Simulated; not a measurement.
**Stationary points along a deformation path in HfS**

Level of theory: DFT PBE, scalar-relativistic, plane waves, PAW. Cutoff 420 eV, Γ-centred 18×18×16 k-points, Gaussian smearing of 0.15 eV. Spin–orbit coupling is left out, which can shift energies with elements as heavy as these. No spin polarisation. Energies are free energies at this smearing, counted from the undisturbed cell; pressure is positive in compression.

The starting cell (as given, not relaxed at this level; it stands at 2.2 GPa, and it needn't be the usual structure):

```
Hf S
1.0
     3.38520    0.00000    0.00000
    -1.69260    2.93167    0.00000
     0.00000    0.00000    3.42924
Hf S
1 1
Direct
  0.00000 0.00000 0.00000
  0.66667 0.33333 0.50000
```

At fixed volume and fractional coordinates, lengths along (0.000, 0.000, 1.000) are scaled against those across it; ρ is that ratio over its starting value. V = 17.016 Å³/atom. Δσ is the stress along the axis less the mean stress across it (compression positive).

| ρ | ΔE (meV/atom) | Δσ (GPa) | space group |
| --- | --- | --- | --- |
| 0.850 | 174.4 | 31.61 | P-6m2 |
| 0.920 | 45.5 | 15.06 | P-6m2 |
| 1.000 | 0.0 | 0.74 | P-6m2 |
| 1.100 | 45.9 | -14.72 | P-6m2 |
| 1.200 | 186.3 | -31.17 | P-6m2 |

Question: How does the stress give the slope of the energy, and where is the energy stationary?

Answer: Along the path d ln(length) is 2/3 d ln ρ on the axis and −1/3 d ln ρ across it, so dE/d ln ρ = −(2/3) V Δσ: the energy falls with ρ where Δσ is positive. Δσ vanishes or changes sign between ρ = 1.000 and 1.100, a minimum (near 1.00 by linear interpolation). Pairs of stationary points between two samples would go unseen, and could change a minimum read from distant neighbours into a maximum.

Question: Integrate that slope from ρ = 1 to 1.200 by the trapezoid rule.

Answer: With V/N in Å³ and 1 eV/Å³ = 160.2 GPa the slopes at ρ = 1.000, 1.100, 1.200 are -53, 1042, 2207 meV/atom per unit of ln ρ. The steps add 47.2 + 141.4 = 188.5 meV/atom, against 186.3 from the energies; the trapezoid rule misses the curvature of the slope within each step.

In a metal these slopes depend on the k mesh and the smearing.

Run times: 5 of the runs behind this (PBE single point; inputs of 2 atoms) needed 21 to 26 s of wall time each (median 22 s), on one thread (processor not recorded). The program was a development build.
